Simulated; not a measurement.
Crystal: Mg5Se.

```
CELL_PARAMETERS angstrom
5.42047 -1.72051 0.00000
5.42047 1.72051 0.00000
-2.39049 0.00000 7.55143
ATOMIC_POSITIONS crystal
Se 0.58323 0.58323 0.70353
Mg 0.27959 0.27959 0.67299
Mg 0.95013 0.95013 0.45440
Mg 0.65687 0.65687 0.29167
Mg 0.33964 0.33964 0.10467
Mg 0.02386 0.02386 0.93941
```

The cell comes from a database or a generator and needn't be the stable form of this composition.

| Property | Result |
| --- | --- |
| Program | unnamed code |
| Task | relaxation of cell and atoms |
| Functional | r2SCAN |
| Potentials or basis | built-in PAW |
| Cutoff | 500 eV (not typed: the program's choice for these potentials) |
| k mesh | 8 × 8 × 4 |
| Occupations | fermi-dirac, width 0.05 eV |
| Spin | no spin polarisation |

At the start: volume 23.47 Å³/atom.

Problem. Where does the relaxation end?

Solution. It ends after 5 steps and the volume is 23.07 Å³/atom (-1.7 %); space group Cm (No. 8, to 0.05 Å).

The path:
```tsv
step	energy change (eV)	largest force (eV/Å)	volume (Å³)
1	0.0000	0.1718	140.85
2	-0.0173	0.0313	138.75
3	-0.0189	0.0248	138.34
4	-0.0201	0.0098	138.41
5	-0.0198	0.0098	138.41
```

Final structure:
```cif
data_structure
_symmetry_space_group_name_H-M 'P 1'
_symmetry_Int_Tables_number 1
_cell_length_a 5.6038
_cell_length_b 5.6038
_cell_length_c 7.8416
_cell_angle_alpha 105.243
_cell_angle_beta 105.243
_cell_angle_gamma 35.793
_cell_volume 138.41
loop_
_atom_site_label
_atom_site_type_symbol
_atom_site_fract_x
_atom_site_fract_y
_atom_site_fract_z
_atom_site_occupancy
Se1 Se 0.58214 0.58214 0.69755 1
Mg1 Mg 0.27897 0.27897 0.67585 1
Mg2 Mg 0.94932 0.94932 0.45700 1
Mg3 Mg 0.65649 0.65649 0.29133 1
Mg4 Mg 0.34214 0.34214 0.10910 1
Mg5 Mg 0.02427 0.02427 0.93584 1
```

Caveat: the plane-wave basis is chosen anew once the cell has moved, so the energies of steps on either side of that aren't comparable; the PAW data sets come from PBE, with cores solved anew for the run's functional, which leaves a small shift of forces and pressure.

Run time: the r2SCAN cell relaxation behind this (6 atoms in its input) took 2.9 min on 2 threads of AMD EPYC 7R43 (Zen 3), with a peak memory of 1.1 GiB. Command: `dft run input.yaml --threads 2 --pin off --max-ram 5632MiB --backend cpu --events-out ev --progress --plain --runs-dir out`. The host was shared, and the program was a development build.
